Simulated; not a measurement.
H2 on a (100) slab of GaN (P6_3mc (No. 186)), 6 planes, outer planes GaN (top) and GaN (bottom), its top face closed with Cl (H on the anions), its bottom face closed with H, 1 a cell of 33.3 Å², relaxed and still whole (its atoms last):

```xyz
34
Lattice="6.3931 0.0000 0.0000 0.0000 5.2086 0.0000 0.0000 0.0000 28.3320" Properties=species:S:1:pos:R:3 pbc="T T T"
Ga    3.1966    0.0042    9.4638
Ga    0.0000    0.0042    9.4638
N     3.1966    3.2511    9.4638
N     0.0000    3.2511    9.4638
Ga    4.7948    2.6085   10.3866
Ga    1.5983    2.6085   10.3866
N     4.7948    0.6468   10.3866
N     1.5983    0.6468   10.3866
Ga    4.7948    0.0042   12.2321
Ga    1.5983    0.0042   12.2321
N     4.7948    3.2511   12.2321
N     1.5983    3.2511   12.2321
Ga   -0.0001    2.6011   13.1635
Ga    3.1965    2.6009   13.1635
N     0.0001    0.6413   13.1720
N     3.1967    0.6410   13.1725
Ga    0.0013   -0.0120   15.0093
Ga    3.1982   -0.0125   15.0103
N     0.0009    3.2490   15.0041
N     3.1978    3.2486   15.0036
Ga    1.5999    2.6317   15.9576
Ga    4.7966    2.6320   15.9588
N     1.5996    0.6776   15.8873
N     4.7969    0.6788   15.8881
H     3.1966    0.5046    7.9655
H     0.0000    0.5046    7.9655
H     3.1965    2.9022    8.5010
H     0.0000    2.9022    8.5009
Cl    1.5910    3.3354   18.0127
Cl    4.7750    3.3463   18.0109
H     1.5960    0.3137   16.8529
H     4.7986    0.3110   16.8524
H     6.3756    0.3466   19.2889
H     6.3889    1.0989   19.2681
```

Method: DFT PBE+D3(BJ), scalar-relativistic, plane waves, PAW. Plane waves to 420 eV, a k mesh through Γ of 3×3×1 on the computed 34-atom cell and Gaussian smearing (0.05 eV); no spin polarisation. A dipole correction removes the field between periodic images along c.

It binds with 0.09 eV a molecule against the clean slab and the free molecule (no zero-point or thermal terms); its shortest contact is H–H 2.90 Å. Take first-order desorption with no barrier to adsorption, no reaction on the face and an assumed prefactor of 10^13 s⁻¹.

(1) How long does a molecule stay at 573 K?

(2) Where does its peak lie in a desorption experiment heated at 2 K/s?

(3) Is this physisorption or chemisorption?

Answers

(1) τ = ν⁻¹·exp(E/k_BT) with k_BT = 0.0494 eV: E/k_BT = 1.8, so τ ≈ 6×10^-13 s. At about one hit a site a second (10⁻⁶ mbar) the coverage is near τ × 1 s⁻¹, so a layer needs more than atmospheric pressure.

(2) The peak obeys E/(k_B·T_p²) = (ν/β)·exp(−E/k_BT_p). Solving gives T_p ≈ 35 K (E/k_BT_p = 29.4). An error of 0.1 eV in E moves it by about 39 K, and larger molecules have larger prefactors, which lowers it.

(3) The tightest contact, H–Cl 3.01 Å, is 2.26 times the sum of covalent radii, and deformation and lateral interaction add up to 0.00 eV; under 0.01 e cross the plane between them. This is physisorption.

Wall time of the runs, where recorded: PBE+D3(BJ) cell relaxation (4 atoms), 4.7 s on 8 threads; PBE+D3(BJ) single point (3 runs, 2 to 34 atoms), 2.9 to 51 s each on 4 threads; PBE+D3(BJ) relaxation (4 runs, 2 to 34 atoms), 33 s to 15 min each on 1 to 4 threads. They ran on various AMD EPYC and Intel Xeon processors (where recorded). Launch command of the longest: `dft run input.yaml --threads 4 --pin off --max-ram 10240MiB --backend cpu --events-out ev --progress --plain --runs-dir out`. This isn't a like-for-like benchmark. Some hosts were shared, so the times are rough. The program was a development build.
